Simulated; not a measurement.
**Two inputs for K2HfF6**

Cell: a Materials Project structure (computed, not necessarily an observed phase) whose atoms were relaxed with PBE, the cell held.

```cif
data_K2HfF6
_symmetry_space_group_name_H-M 'C2/c'
_symmetry_Int_Tables_number 15
_cell_length_a 6.5232
_cell_length_b 11.3354
_cell_length_c 6.8310
_cell_angle_alpha 90.000
_cell_angle_beta 90.920
_cell_angle_gamma 90.000
loop_
_atom_site_label
_atom_site_type_symbol
_atom_site_symmetry_multiplicity
_atom_site_Wyckoff_symbol
_atom_site_fract_x
_atom_site_fract_y
_atom_site_fract_z
K K 8 f 0.4814 0.8443 0.9985
Hf Hf 4 e 0.5000 0.5502 0.7500
F7 F 8 f 0.5306 0.3993 0.9520
F11 F 8 f 0.3075 0.3027 0.2256
F13 F 8 f 0.7067 0.9881 0.7775
```

One atom of each set is listed; the run and its k-mesh use a cell of 18 atoms with edges of 6.54, 6.54, 6.83 Å.

Reference run. All values are calculated (DFT, PBE, plane waves and PAW, scalar-relativistic, 420 eV cutoff, Γ-centred 4×4×3 k-points, Fermi–Dirac smearing 0.02 eV), not measured.

**Question.** The input is changed as follows: `hamiltonian.xc`: pbe → r2scan; `scf.occupations.method`: fermi_dirac → methfessel_paxton; `scf.occupations.width`: 0.02 → 0.1. What happens to V_zz (10²¹ V/m²) and η?

**Answer.** 

```csv
site,V_zz reference,η reference,V_zz changed,η changed
K,-1.10,0.18,-1.13,0.18
Hf,21.9,0.96,22.3,0.95
F7,5.61,0.86,5.54,0.84
F11,5.48,0.42,5.60,0.44
F13,4.93,0.81,4.88,0.86
```

The largest change of V_zz is on Hf, from 21.9 to 22.3. In per cent, |V_zz| changes by +3 on K, +2 on Hf, -1 to +2 on F (all sites that start above 0.5). The gap of 6.5 eV is far wider than the smearing, so the levels stay full or empty whatever the smearing's form; with a small gap this would fail. The cutoff that the program takes moves with it, from 420 to 500 eV.

On the reference run: Without spin–orbit coupling the gradients at and beside Hf can be off by some per cent, at some sites by more.

Timing: of two timed runs behind this (inputs of 18 atoms), the shorter needed 49 s of wall time and the longer 67 s, on 4 threads of Intel Xeon at 2.5 GHz (Skylake/Cascade Lake). Launch command: `dft run input.yaml --threads 4 --pin off --max-ram 8192MiB --backend cpu --events-out ev --progress --plain --runs-dir out`. The hosts were shared, so the times are rough. The program was a development build.
